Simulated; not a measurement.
Computed with an electronic-structure code, DFT PBE, scalar-relativistic, plane waves, PAW. All cells share a 420 eV cutoff and Γ-centred k meshes spaced at most about 0.3 Å⁻¹ (about 0.25 or finer for metals, 2π included). No spin polarisation.

These are static total energies at zero pressure.

Problem. Which of these relaxed structures of ScTaN2 is the lowest in energy?
A.

```xyz
4
Lattice="3.0757 0.0000 0.0000 -1.5379 2.6636 0.0000 0.0000 0.0000 5.5339" Properties=species:S:1:pos:R:3 pbc="T T T"
Sc    0.0000    0.0000    0.0000
Ta    0.0000    0.0000    2.7670
N     0.0000    1.7758    4.1163
N     1.5379    0.8879    1.4176
```

B.

```xyz
4
Lattice="3.1434 0.0000 0.0000 0.0000 3.1434 0.0000 0.0000 0.0000 4.4058" Properties=species:S:1:pos:R:3 pbc="T T T"
Sc    0.0000    0.0000    2.2029
Ta    1.5717    1.5717    0.0000
N     1.5717    1.5717    2.2029
N     0.0000    0.0000    0.0000
```

Solution. B. The other, A, lies 228 meV/atom higher. Forms: B P4/mmm; A P-3m1. Counting N atoms around Sc and Ta (those within 1.25 times the shortest such distance or 1.15 times the sum of covalent radii): B has Sc 6, Ta 6; A has Sc 6, Ta 6. Both come from invented guesses. The lowest form computed isn't among them: it has space group P6_3/mmc (No. 194), 10.8 Å³/atom, is reached from a Materials Project cell and lies 163 meV/atom below the best shown.

These runs have no spin–orbit coupling, which can matter for Ta. Cells relaxed within their symmetry can be saddle points. Some candidate types were left out of the draw beforehand, so a known form may be missing.
